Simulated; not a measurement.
## Y2In: checking dH/dP = V

Method: DFT r2SCAN, scalar-relativistic, plane waves, PAW. Settings: 500 eV cutoff, 12×12×6 k-mesh, Gaussian smearing of 0.10 eV, no spin polarisation.

Reference structure (relaxed):

```xyz
6
Lattice="5.3911 0.0000 0.0000 -2.6955 4.6688 0.0000 0.0000 0.0000 6.7783" Properties=species:S:1:pos:R:3 pbc="T T T"
Y     0.0000    3.1125    5.0837
Y     2.6955    1.5563    1.6946
Y     0.0000    0.0000    0.0000
Y     0.0000    0.0000    3.3891
In    0.0000    3.1125    1.6946
In    2.6955    1.5563    5.0837
```

Cell and atoms were relaxed at each target pressure within the start's symmetry (P6_3/mmc), at zero temperature; other phases can be more stable under pressure. H = E + PV with P the target; E is the free energy at the smearing used, whose derivative the pressure is, per atom and counted from zero pressure.

| P (GPa) | V (Å³/atom) | E − E0 (meV) | H − H0 (meV) |
| --- | --- | --- | --- |
| 0 | 28.435 | 0.0 | 0.0 |
| 3 | 27.099 | 11.9 | 519.4 |
| 8 | 25.357 | 70.2 | 1336.3 |
| 15 | 23.579 | 195.8 | 2403.4 |
| 30 | 20.985 | 550.6 | 4480.0 |
| 60 | 17.945 | 1377.5 | 8097.9 |

Task: Thermodynamics gives dH/dP = V along a relaxed path. Integrate V over P by the trapezoid rule and compare with the computed enthalpies.

Result: With 1 eV/Å³ = 160.22 GPa, each step adds the mean volume times ΔP / 160.22:
```csv
P (GPa),∫V dP (meV),H − H0 (meV),difference (meV)
3,519.9,519.4,0.6
8,1338.4,1336.3,2.1
15,2407.5,2403.4,4.1
30,4493.6,4480.0,13.6
60,8138.4,8097.9,40.5
```

V(P) curves upward, so the trapezoid rule runs high; integrating a smooth curve through the same points (P as a polynomial of degree 4 in ln V) puts that excess at about 41.2 meV at 60 GPa, against the 40.5 meV found.

Task: At 60 GPa, how much of the enthalpy change is stored energy and how much is the PV term?

Result: E rises by 1378 meV/atom and PV is 60 × 17.945 / 160.22 = 6720 meV/atom, so PV makes 83 % of ΔH. So between rival structures at high pressure a small difference in volume can outweigh the difference in energy: 1 % of this volume is worth 67.2 meV/atom at this pressure.

Task: What bulk modulus do the lowest pressures give, and how is the compression shared among the axes?

Result: From the pressures that the runs reached, -3.02 GPa (30.178 Å³) and 2.98 GPa (27.099 Å³), B = −ΔP/Δln V = 6.00 / 0.1076 = 56 GPa, a mean over that range. The linear compressibilities −Δln(length)/ΔP are 5.50 along a, 5.50 along b, 6.95 along c (in TPa⁻¹). With fixed angles they add up to 1/B: 17.95 against 17.95. Softest: c, at 39 % of the volume change per axis.

Cost: 7 of the runs behind this (inputs of 6 atoms) needed 2.9 to 5.4 min of wall time each (median 4.1 min), on one thread of Arm Neoverse V1. Of these: r2SCAN cell relaxation, 2.9 min. Launch command: `dft run input.yaml --threads 1 --pin off --max-ram 2560MiB --backend cpu --events-out ev --progress --plain --runs-dir out`. The hosts were shared with other jobs. The program was a development build.
